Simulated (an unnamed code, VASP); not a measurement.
# NiTe2: VASP beside the unnamed code, part 2 of 2

One calculation is typed for both programs; each brings its own data sets. How far apart do they land? The cell is taken from a series of runs on this material, whose earlier steps may have relaxed, scaled, displaced or heated it; both programs get it as it stands.

VASP 6.6.1 and the unnamed code.

So far: Starting point; VASP: relaxation of cell and atoms, r2SCAN.

## (3) the unnamed code: relaxation of cell and atoms, r2SCAN

Level of this step: the unnamed code beside VASP: Kohn-Sham DFT, plane waves, r2SCAN (unnamed code).

The unnamed code runs on its default PAW (the set named soft_2) files.

The same cell, functional, mesh and smearing now go to the unnamed code, which takes its cutoff from its data sets.

input.yaml

```yaml
crystal:
  lattice:
    - [6.38433589, 0.0, 0.0]
    - [0.0, 6.38433589, 0.0]
    - [0.0, 0.0, 6.38433589]
  atoms:
    - { symbol: Ni, position: [0.5, 0.5, 0.0] }
    - { symbol: Ni, position: [0.5, 0.0, 0.5] }
    - { symbol: Ni, position: [0.0, 0.5, 0.5] }
    - { symbol: Ni, position: [0.0, 0.0, 0.0] }
    - { symbol: Te, position: [0.13478842, 0.86521158, 0.36521158] }
    - { symbol: Te, position: [0.86521158, 0.36521158, 0.13478842] }
    - { symbol: Te, position: [0.36521158, 0.13478842, 0.86521158] }
    - { symbol: Te, position: [0.63478842, 0.63478842, 0.63478842] }
    - { symbol: Te, position: [0.86521158, 0.13478842, 0.63478842] }
    - { symbol: Te, position: [0.13478842, 0.63478842, 0.86521158] }
    - { symbol: Te, position: [0.63478842, 0.86521158, 0.13478842] }
    - { symbol: Te, position: [0.36521158, 0.36521158, 0.36521158] }
kpoints:
  mp_grid: { grid: [6, 6, 6] }
hamiltonian:
  xc: r2scan
scf:
  occupations: { method: gaussian, width: 0.01 }
output:
  forces: true
  stress: true
  eigenvalues: true
relax:
  adjacent_minimum: "off"
  f_tol: 0.005
  max_steps: 60
  cell: { stress_tol: 0.03 }
```

The run is started by

```bash
dft run input.yaml --threads 4 --pin off --max-ram 16384MiB --backend cpu --events-out ev --progress --plain --runs-dir out
```

Numbers of over 12 decimals in the logs are rounded to 6 here.

The program printed:

```text
Engine: dft, aarch64-unknown-linux-gnu
Pseudopotentials: kind: paw
Pseudopotential: Ni, paw, valence charge 18, recommended cutoff 500 eV (meta_gga), Ni.paw
Pseudopotential: Te, paw, valence charge 16, recommended cutoff 500 eV (meta_gga), Te.paw
Functional definition: r2SCAN
  parameter k0 = 0.174
  parameter k1 = 0.065
  parameter a1 = 4.9479
  exchange = r2scan_x(k0 = k0, k1 = k1, a1 = a1)
  correlation = r2scan_c
Crystal: 12 atoms, lattice volume = 260.224 Å³
Basis set: ecut = 500 eV, 6619 PW (Γ), exchange–correlation on 192×192×192 points (64 copies of the dense FFT grid, shifted against one another)
Bands: 120, of which v1, the nominal top of the filled ones, is band 100 counted from 1 (99 counted from 0)
Symmetry: 24 space group operations
Space group: Pa-3 (ITA 205), of the structure as read, at distance tolerance 6.4e-5 Å
k-points: 24 of 216
Non-local potential: Ni, projectors of the file, l = 0: 3, l = 1: 2, l = 2: 3, l = 3: 1
Non-local potential: Te, projectors of the file, l = 0: 2, l = 1: 2, l = 2: 2, l = 3: 2
PAW form: soft (Blöchl's): semilocal exchange-correlation on the pseudo side does not see the compensation charge
PAW frozen core: Ni, regenerated for the run's functional (the file was generated under x = pbe(κ = 0.804, μ = 0.219515), c = pbe(β = 0.066725))
PAW frozen core: Te, regenerated for the run's functional (the file was generated under x = pbe(κ = 0.804, μ = 0.219515), c = pbe(β = 0.066725))
PAW one-centre angular grid: Ni, 590 points (default); XC on 160 Gauss nodes
PAW one-centre angular grid: Te, 590 points (default); XC on 160 Gauss nodes
Initial density: superposition of atomic densities (neutral atoms: chi_scale 0, normalization atom), corrected by the library's trained network
Initial wavefunctions: pseudopotential atomic-orbital guess
Functional: x = r2scan, c = r2scan; τ floored in thin density (d = 2e-4 eV/Å³)
SCF iter   1: F=—  HF=-79341.287596 eV  |F-HF|=—  |Δ(HF+E_count)|=         —  Δρ=2.13e-2  dr2=9.38e-1  dr2_τ=1.79e-1  ethr=1.77e-3  ⟨swp⟩=6.0  Hψ=10567  notcnv=0  defer=116
preconditioner: auto → Resta (q_TF=auto, 2.611 Å⁻¹)  ε∞=7.2  [insulator: Δε(μ)=0.046 eV  Ē_g=8.639 eV  σ=0.010 eV  W_gap=1.00  n_scr=80 (ndim 8)  ℏωp=21.6 eV  f_vac=0.000  D(μ)=0.12/eV (n_scr^D=0)  ε∞_Penn≈7.2]
SCF iter   2: F=—  HF=-79341.832134 eV  |F-HF|=—  |Δ(HF+E_count)|=   5.45e-1  Δρ=3.68e-2  dr2=2.66e0  dr2_τ=1.09e-2  ethr=4.69e-4  ⟨swp⟩=3.0  Hψ=4534  notcnv=0  defer=288  recentre
SCF iter   3: F=—  HF=-79341.584511 eV  |F-HF|=—  |Δ(HF+E_count)|=   2.48e-1  Δρ=8.93e-3  dr2=1.37e-1  dr2_τ=1.27e-3  ethr=4.69e-4  ⟨swp⟩=2.4  Hψ=3495  notcnv=0  defer=288
SCF iter   4: F=—  HF=-79341.586299 eV  |F-HF|=—  |Δ(HF+E_count)|=   1.79e-3  Δρ=3.16e-3  dr2=1.71e-2  dr2_τ=5.26e-4  ethr=6.85e-5  ⟨swp⟩=2.0  Hψ=3873  notcnv=0  defer=288
SCF iter   5: F=—  HF=-79341.586236 eV  |F-HF|=—  |Δ(HF+E_count)|=   6.23e-5  Δρ=1.08e-3  dr2=2.08e-3  dr2_τ=1.94e-5  ethr=8.53e-6  ⟨swp⟩=2.0  Hψ=3229  notcnv=0  defer=288
SCF iter   6: F=—  HF=-79341.586542 eV  |F-HF|=—  |Δ(HF+E_count)|=   3.05e-4  Δρ=2.30e-4  dr2=8.84e-5  dr2_τ=4.80e-6  ethr=1.04e-6  ⟨swp⟩=2.0  Hψ=3596  notcnv=0  defer=288
SCF iter   7: F=—  HF=-79341.586700 eV  |F-HF|=—  |Δ(HF+E_count)|=   1.58e-4  Δρ=2.15e-4  dr2=8.26e-5  dr2_τ=3.27e-7  ethr=4.42e-8  ⟨swp⟩=2.0  Hψ=3648  notcnv=0  defer=288
SCF iter   8: F=—  HF=-79341.586705 eV  |F-HF|=—  |Δ(HF+E_count)|=   5.09e-6  Δρ=5.09e-5  dr2=4.99e-6  dr2_τ=2.82e-8  ethr=4.13e-8  ⟨swp⟩=1.0  Hψ=2592  notcnv=0  defer=288
SCF iter   9: F=—  HF=-79341.586705 eV  |F-HF|=—  |Δ(HF+E_count)|=   7.25e-9  Δρ=7.65e-6  dr2=1.16e-7  dr2_τ=1.44e-9  ethr=2.49e-9  ⟨swp⟩=2.0  Hψ=3378  notcnv=0  defer=288
SCF iter  10: F=-79341.586705 eV  HF=-79341.586705 eV  |F-HF|=1.99e-9  |Δ(HF+E_count)|=   9.72e-9  Δρ=2.29e-6  dr2=8.47e-9  dr2_τ=3.97e-11  ethr=5.00e-11  ⟨swp⟩=11.4  Hψ=13906  notcnv=0
SCF 1 converged in 10 iterations: F = -79341.586705 eV  dr2 = 8.47e-9
  greatest PAW one-centre occupation: 1.001 electrons in one spin orbital (limit 2), on the Ni atom at site 1 (counted from 0), in its partial waves of l = 1
relax step   1: F+E_penalty+E_count = -79341.58670478 eV  Δ(F+E_penalty+E_count) = +0.000e0 eV  max|allowed force component| = 1.029e-2 eV/Å  Δτ_max = 0.0000 Å  P = +0.159 GPa  Ω = 260.224 Å³  (10 SCF iters, dr2 threshold 1.00e-7 eV, accepted)
Crystal: 12 atoms, lattice volume = 260.993 Å³
Initial density: handed on by an earlier stage of this run
Initial wavefunctions: those handed on with the density
iter 1 solved again at ethr=2.51e-7 eV; its pass at ethr=3.10e-3 eV (dr2=5.01e-4 eV) is discarded
SCF iter   1: F=—  HF=-79341.582235 eV  |F-HF|=—  |Δ(HF+E_count)|=         —  Δρ=4.67e-4  dr2=5.53e-4  dr2_τ=4.64e-3  ethr=2.51e-7  ⟨swp⟩=3.4  Hψ=12120  notcnv=0
[...]
basis re-selected at this cell: Δ(F+E_penalty+E_count) = -1.959e-4 eV, ΔP = +0.001 GPa vs the last step (what re-selecting the basis moved, of the pressure what is left beyond the Pulay correction that the steps carried, after the strain that the cell walked since its last selection, with what the two solves' SCF thresholds leave and, on support functions, any second-order correction that the steps lacked; it is no m [...]
SCF converged after 6 iterations
Free energy (F): -79341.587225 eV
Harris-Foulkes:  -79341.587225 eV  (|F-HF|=2.62e-10)
Internal energy: -79341.587225 eV  (E = F + TS)
E sigma→0 (E₀):  -79341.587225 eV
Entropy (-TS):   -0.000000 eV (-0.000 meV/atom)
Fermi energy:    13.238887 eV
--- Per-component energies (eV) ---
  E_band       = -3287.060056
  E_kinetic    = 2581.421132
  E_local      = -25827.049467  (includes V_loc(G=0)·N_el)
  E_nonlocal   = 102.966130
  E_hartree    = 13271.960883
  E_xc         = -1236.063317
  E_vxc        = -1359.374076  (∫ρ·V_xc dr)
  E_paw        = -44092.095239  (= ΣΔE_a)
  E_vpaw       = -5416.856713  (= ΣTr[D̂ρ^β])
  E_aug_tail   = 0.000717  (compensation charges beyond the density's cutoff)
  E_vtau       = 87.910260  (kinetic-family band-sum trace: ∫τ·v_τ [+ j·A + Jᵃ·Aᵃ] dr)
  E_ewald      = -24143.806633
  E_core_change = 1.078569  (= ΣΔE_core)
  E_smearing   = -0.000000  (= −TS)
  E_closure    = -0.000000  (closes the sum)
  Σ components = -79341.587225   (vs F -79341.587225, Δ=0.00e0)
--- Forces (eV/Å), atoms counted from 1 ---
  atom   1  Ni    -0.00000000    -0.00000000     0.00000000
  atom   2  Ni     0.00000000     0.00000000     0.00000000
  atom   3  Ni    -0.00000000    -0.00000000    -0.00000000
  atom   4  Ni    -0.00000000    -0.00000000    -0.00000000
  atom   5  Te     0.00002707    -0.00002707    -0.00002707
  atom   6  Te    -0.00002707    -0.00002707     0.00002707
  atom   7  Te    -0.00002707     0.00002707    -0.00002707
  atom   8  Te     0.00002707     0.00002707     0.00002707
  atom   9  Te    -0.00002707     0.00002707     0.00002707
  atom  10  Te     0.00002707     0.00002707    -0.00002707
  atom  11  Te     0.00002707    -0.00002707     0.00002707
  atom  12  Te    -0.00002707    -0.00002707    -0.00002707
  max |Σ_I F_I| component: 3.98e-18 eV/Å
--- Stress (GPa, compression-positive) ---
        0.001630      -0.000000      -0.000000
       -0.000000       0.001630       0.000000
       -0.000000       0.000000       0.001630
  P = ⅓ Tr σ = 0.0016 GPa (0.016 kbar)
--- Band table (eV; the first three rows and the last of 24) ---
  k-point 0: bands = [... 96 lower, 12.1119, 12.1119, 12.1119, 12.2015, 14.0703, 14.0703, 14.0703, 15.1277, ... 16 higher]
  k-point 1: bands = [... 96 lower, 12.1000, 12.1630, 12.2003, 12.4349, 14.1938, 14.2269, 14.2701, 14.3323, ... 16 higher]
  k-point 2: bands = [... 96 lower, 12.2682, 12.3874, 12.3893, 12.8982, 13.8379, 14.1936, 14.3485, 14.4490, ... 16 higher]
  k-point 23: bands = [... 96 lower, 12.2165, 12.2165, 12.2165, 12.2165, 13.9476, 13.9476, 13.9476, 13.9476, ... 16 higher]
--- Relaxed structure (4 steps of the walk, 4 accepted, 1 SCFs on fresh bases) ---
  F+E_penalty+E_count = -79341.58722531 eV   max|allowed force component| = 2.707e-5 eV/Å   (the final SCF, on the basis selected at the relaxed cell)
  cell:  # Å, volume = 260.7957 Å³
    - [6.389009, 0, 0]
    - [0, 6.389009, 0.0]
    - [0, 0.0, 6.389009]
  atoms:
    - { symbol: Ni, position: [0.500000, 0.500000, 0] }
    - { symbol: Ni, position: [0.500000, 0, 0.500000] }
    - { symbol: Ni, position: [0, 0.500000, 0.500000] }
    - { symbol: Ni, position: [0, 0, 0] }
    - { symbol: Te, position: [0.134467, 0.865533, 0.365533] }
    - { symbol: Te, position: [0.865533, 0.365533, 0.134467] }
    - { symbol: Te, position: [0.365533, 0.134467, 0.865533] }
    - { symbol: Te, position: [0.634467, 0.634467, 0.634467] }
    - { symbol: Te, position: [0.865533, 0.134467, 0.634467] }
    - { symbol: Te, position: [0.134467, 0.634467, 0.865533] }
    - { symbol: Te, position: [0.634467, 0.865533, 0.134467] }
    - { symbol: Te, position: [0.365533, 0.365533, 0.365533] }
```

The job ended after 1.7 min (4 threads of Arm Neoverse V2, shared host; peak memory 1.9 GiB).

## (4) Differences

Known differences besides the potentials themselves: VASP keeps PBE cores, the unnamed code makes them for the functional; the data sets hold 200 valence electrons in the unnamed code (on its default PAW (the set named soft_2) files) and 88 in VASP; the cutoff is 500 eV in the unnamed code and 660 eV in VASP; the unnamed code adds a Pulay correction to the stress that steers its cell, VASP none. Total energies have different zeros and are not compared.

The two programs side by side:

```
                                         quantity  unnamed   VASP  difference
                                      volume (Å³)  260.80  260.64     +0.06 %
edge a after relaxation, in the typed setting (Å)   6.389   6.388     +0.02 %
```

## (5) Outcome

```
difference in volume (relaxation of cell and atoms, r2SCAN) : 0.061 %
```

**Reading.** The difference in volume is 0.061 % (relaxation of cell and atoms, r2SCAN), within the 1.2 % picked in this series as the mark of a large difference, as far as the stopping tolerances let one tell. The data sets hold unlike numbers of valence electrons (200 in the unnamed code and 88 in VASP), so part of the differences may come from the potentials. How closely two codes agree says nothing of how well the functional describes the real material.

[Lines on the potential files, build, host, timing and source positions are cut from VASP's logs without a mark.]

[Logs are printed without paths, hosts, clocks, repeated set-up lines and the standing remarks that a program may print on its own settings, such as how far it seeks lower states.]

[Hosts, paths, dates, database ids (printed as entryN), source tags and the programs' standing remarks are cut or masked in the printed files.]

[VASP runs that did not converge can be left out without a line of their own.]
